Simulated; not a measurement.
# NbRh: pressure against volume

NbRh, P4/mmm, a = 2.827 Å, c = 3.834 Å. The structure is a COD entry; whether it is the stable form wasn't checked. The program: PBEsol, PAW, 420 eV, Γ-centred 14×14×12 mesh on 2 atoms, Gaussian smearing 0.10 eV; no spin polarisation. Shape and atoms are relaxed at each volume; pressure is positive in compression.

| V (Å³/atom) | P (GPa) |
| --- | --- |
| 13.487 | 40.86 |
| 13.947 | 28.02 |
| 14.406 | 17.12 |
| 14.866 | ? |
| 15.326 | -0.01 |
| 15.786 | -6.70 |
| 16.245 | -12.40 |
| 16.859 | -18.68 |

Problem. Take V0 = 15.326 Å³/atom, count pressures from its P0 = -0.01 GPa, fit the third-order Birch–Murnaghan form to the other rows, and predict the missing pressure.

Solution. With the Eulerian strain f = ½[(V0/V)^(2/3) − 1] and y = (P − P0)/[3f(1 + 2f)^(5/2)], the form is the line y = B0 + 1.5 B0 (B0′ − 4) f. Rows (f, y): 0.04448, 247.5; 0.03244, 246.1; 0.02107, 244.4; -0.00976, 240.0; -0.01904, 239.0; -0.03079, 236.9. Means f = 0.006400, y = 242.32; Σ(Δf)² = 0.004635, ΣΔfΔy = 0.6497; the slope is their ratio. y = 241.4 + 140.2 f GPa, so B0 = 241.4 GPa and B0′ = 4 + 2 × (140.2)/(3 × 241.4) = 4.39. At V = 14.866, f = 0.01026, y = 242.84 and P = 7.85 GPa. The run gave 7.86 GPa, so the fit is 0.01 GPa too low, within the rms miss on the fitted rows (0.01 GPa).

Wall time of the runs with 2 atoms in the input, where recorded: PBEsol fixed-volume relaxation (7 runs), 32 to 39 s each; PBEsol cell relaxation, 46 s. They ran on one thread of Arm Neoverse V1. Each time covers all that its run computed. The hosts were shared with other jobs. The program was a development build.
